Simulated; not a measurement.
Before relaxation, 1 SiH4 a cell, flat, over a bridge In-Sb site (InSb, F-43m (No. 216), (1 1 1) face):

```
CELL_PARAMETERS angstrom
9.25864 0.00000 0.00000
-4.62932 8.01822 0.00000
0.00000 0.00000 25.13358
ATOMIC_POSITIONS crystal
Sb 0.50000 0.00000 0.31830
Sb 0.50000 0.50000 0.31830
Sb 0.00000 0.00000 0.31830
Sb 0.00000 0.50000 0.31830
In 0.16667 0.83333 0.35590
In 0.16667 0.33333 0.35590
In 0.66667 0.83333 0.35590
In 0.66667 0.33333 0.35590
Sb 0.66667 0.83333 0.47529
Sb 0.66667 0.33333 0.47529
Sb 0.16667 0.83333 0.47529
Sb 0.16667 0.33333 0.47529
In 0.33333 0.66667 0.50588
In 0.33333 0.16667 0.50588
In 0.83333 0.66667 0.50588
In 0.83333 0.16667 0.50588
H 0.48158 0.25886 0.63338
Si 0.35656 0.31393 0.63338
H 0.44140 0.49832 0.63338
H 0.25000 0.25000 0.58546
H 0.25000 0.25000 0.68130
```

Computed with an electronic-structure code, DFT PBE+D3(BJ), scalar-relativistic, plane waves, PAW. Settings: cutoff 420 eV, Γ-centred mesh 3×3×1 on the computed 21-atom cell, Gaussian smearing of 0.10 eV; no spin polarisation. A dipole correction removes the field between periodic images along c.

Atoms 1, 2, 3, 4, 5, 6, 7, 8 (counted from 1) are held. The cell is fixed. Force threshold 0.04 eV/Å.

```
step E − E_final (eV) largest force (eV/Å)
   1             0.387                 0.443
   2             0.291                 0.135
   3             0.254                 0.068
   4             0.235                 0.032
   5             0.227                 0.036
   6             0.215                 0.053
   7             0.185                 0.178
   8             0.132                 0.298
   9             0.073                 0.287
  10             0.036                 0.060
  11             0.032                 0.142
  12             0.032                 0.233
  13             0.007                 0.043
  14             0.007                 0.042
  15             0.002                 0.045
  16             0.000                 0.035
  17             0.000                 0.035
```

Task: What is the final structure?

Result:
```yaml
crystal:
  lattice:
    - [9.25864, 0.00000, 0.00000]
    - [-4.62932, 8.01822, 0.00000]
    - [0.00000, 0.00000, 25.13358]
  atoms:
    - { symbol: Sb, position: [0.50000, 0.00000, 0.31830] }
    - { symbol: Sb, position: [0.50000, 0.50000, 0.31830] }
    - { symbol: Sb, position: [0.00000, 0.00000, 0.31830] }
    - { symbol: Sb, position: [0.00000, 0.50000, 0.31830] }
    - { symbol: In, position: [0.16667, 0.83333, 0.35590] }
    - { symbol: In, position: [0.16667, 0.33333, 0.35590] }
    - { symbol: In, position: [0.66667, 0.83333, 0.35590] }
    - { symbol: In, position: [0.66667, 0.33333, 0.35590] }
    - { symbol: Sb, position: [0.62315, 0.81080, 0.47364] }
    - { symbol: Sb, position: [0.66114, 0.32957, 0.47466] }
    - { symbol: Sb, position: [0.17883, 0.80978, 0.47316] }
    - { symbol: Sb, position: [0.17960, 0.36941, 0.47311] }
    - { symbol: In, position: [0.32695, 0.66444, 0.54924] }
    - { symbol: In, position: [0.30877, 0.15410, 0.48510] }
    - { symbol: In, position: [0.83574, 0.67987, 0.48759] }
    - { symbol: In, position: [0.83655, 0.15444, 0.48743] }
    - { symbol: H, position: [0.59992, 0.25335, 0.62425] }
    - { symbol: Si, position: [0.46638, 0.29842, 0.62271] }
    - { symbol: H, position: [0.52960, 0.46627, 0.59806] }
    - { symbol: H, position: [0.32378, 0.17104, 0.58982] }
    - { symbol: H, position: [0.40275, 0.29625, 0.67763] }
```

The end is the local minimum or symmetric point that this start leads to. Slab atoms move by up to 1.1 Å, so the face has restacked or been rebuilt, and the fall in energy includes that. The slab is only 4.7 Å thick, so the energy isn't converged with thickness.

Cost: 1 run of about 54 core-minutes, on Arm Neoverse V2 (shared hosts).